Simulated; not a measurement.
LiAl: distorted cells

Computed with DFT PBE, scalar-relativistic, plane waves, PAW.

Plane waves to 420 eV, a k mesh through Γ of 10×10×10 on the computed 4-atom cell and Gaussian smearing (0.10 eV); no spin polarisation.

Reference cell:

```yaml
crystal:
  lattice:
    - [0.00000, 3.16339, 3.16339]
    - [3.16339, 0.00000, 3.16339]
    - [3.16339, 3.16339, 0.00000]
  atoms:
    - { symbol: Li, position: [0.25000, 0.25000, 0.25000] }
    - { symbol: Li, position: [0.00000, 0.00000, 0.00000] }
    - { symbol: Al, position: [0.75000, 0.75000, 0.75000] }
    - { symbol: Al, position: [0.50000, 0.50000, 0.50000] }
```

Each variant moves atoms of this cell by the vectors given, if any (Å), and then applies a symmetric strain (tensor components, Cartesian axes). The reference cell isn't relaxed at this level. Energies are per atom at zero smearing, counted from the lowest variant. Pressure is positive in compression.

1. strain (xx yy zz yz xz xy, %) 2.78 1.69 3.59 0.03 0.00 0.00; moves: Li1 (0.062, 0.000, 0.000); Li2 (-0.283, 0.000, 0.000); Al3 (-0.156, 0.000, 0.000); Al4 (0.377, 0.000, 0.000)
2. strain (xx yy zz yz xz xy, %) 3.98 3.49 3.22 0.50 -0.17 0.29; moves: Li1 (0.034, 0.061, -0.014); Li2 (-0.377, -0.027, 0.163); Al3 (0.122, -0.025, -0.063); Al4 (0.221, -0.009, -0.085)
3. strain (xx yy zz yz xz xy, %) -1.55 4.16 3.44 1.76 4.00 -1.70; moves: Li1 (-0.016, -0.021, -0.045); Li2 (0.016, 0.021, 0.045); Al3 (0.049, 0.031, -0.034); Al4 (-0.049, -0.031, 0.034)
4. strain (xx yy zz yz xz xy, %) 2.79 3.64 3.91 -1.00 0.32 -0.28; moves: Li1 (-0.008, 0.011, 0.027); Li2 (-0.010, -0.010, 0.012); Al3 (-0.008, 0.018, -0.027); Al4 (0.026, -0.019, -0.012)

| variant | ΔE (meV/atom) | P (GPa) | largest force (eV/Å) | space group |
| --- | --- | --- | --- | --- |
| 1 | 136.4 | 0.48 | 2.10 | C2 |
| 2 | 83.6 | -1.87 | 1.24 | P1 |
| 3 | 25.7 | -0.85 | 0.77 | P-1 |
| 4 | 0.0 | -3.44 | 0.16 | P1 |

Time and hardware: 4 timed runs behind this (PBE single point; inputs of 4 atoms) needed 10 to 18 s of wall time each, on one thread (processor not recorded). The program was a development build.
